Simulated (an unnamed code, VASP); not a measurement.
**One calculation of CuAu3, two programs**

```
Au Cu
1.0
     4.00257    0.00000    0.00000
     0.00000    4.00257    0.00000
     0.00000    0.00000    4.00257
Au Cu
3 1
Direct
  0.00000 0.50000 0.50000
  0.50000 0.00000 0.50000
  0.50000 0.50000 0.00000
  0.00000 0.00000 0.00000
```

Alike in both runs: task single point; functional PBE; k mesh 8 × 8 × 8; no spin polarisation.

```csv
,VASP,unnamed code
version,VASP 6.6.1,unnamed code
potentials or method,"VASP PAW PBE potentials, release 64 (Au, Cu)",PAW plane waves
plane-wave cutoff (eV),520,420
occupations,"fermi-dirac, width 0.1 eV",fermi-dirac
valence electrons in the cell,44,76
```

VASP gave:

```
pressure (GPa) : 5.1
```

Which values does the unnamed code return?

Pressure (GPa): 5.3.

The two sets of potentials don't hold the same shells in valence.

The runs have no spin-orbit coupling, so splittings on Au are missing.
